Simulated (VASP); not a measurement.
LaP:

```
P La
1.0
     0.00000    3.05451    3.05451
     3.05451    0.00000    3.05451
     3.05451    3.05451    0.00000
P La
1 1
Direct
  0.50000 0.50000 0.50000
  0.00000 0.00000 0.00000
```

```yaml
Program: VASP 6.6.1
Task: relaxation of cell and atoms
Functional: PBE
Potentials_or_basis: VASP PAW PBE potentials, release 64 (P, La)
Cutoff: 600 eV
k_mesh: 5 × 5 × 5
Occupations: methfessel-paxton, width 0.0578 eV
Spin: no spin polarisation
```

At the start: pressure -1.8 GPa; volume 28.50 Å³/atom.

Question: How do energy, volume and symmetry change on relaxing?

Answer: Over 3 steps the energy falls by 4.6 meV/atom and the volume is 27.71 Å³/atom (-2.8 %); space group Fm-3m (No. 225, to 0.05 Å).

The path:
```csv
step,energy change (eV),largest force (eV/Å),pressure (GPa),volume (Å³)
1,0.0000,0.0000,-1.82,57.00
2,-0.0047,0.0000,1.46,54.37
3,-0.0092,0.0000,-0.02,55.42
```

Final structure:
```
CELL_PARAMETERS angstrom
0.00000 3.02607 3.02607
3.02607 0.00000 3.02607
3.02607 3.02607 0.00000
ATOMIC_POSITIONS crystal
P 0.50000 0.50000 0.50000
La 0.00000 0.00000 0.00000
```

Timing: the PBE cell relaxation behind this (2 atoms in its input) took 54 s of wall time on one MPI rank of Intel Xeon Platinum 8488C (Sapphire Rapids). Command: `mpirun -np 1 vasp_std > vasp.out`. The host was shared, so the time is rough.
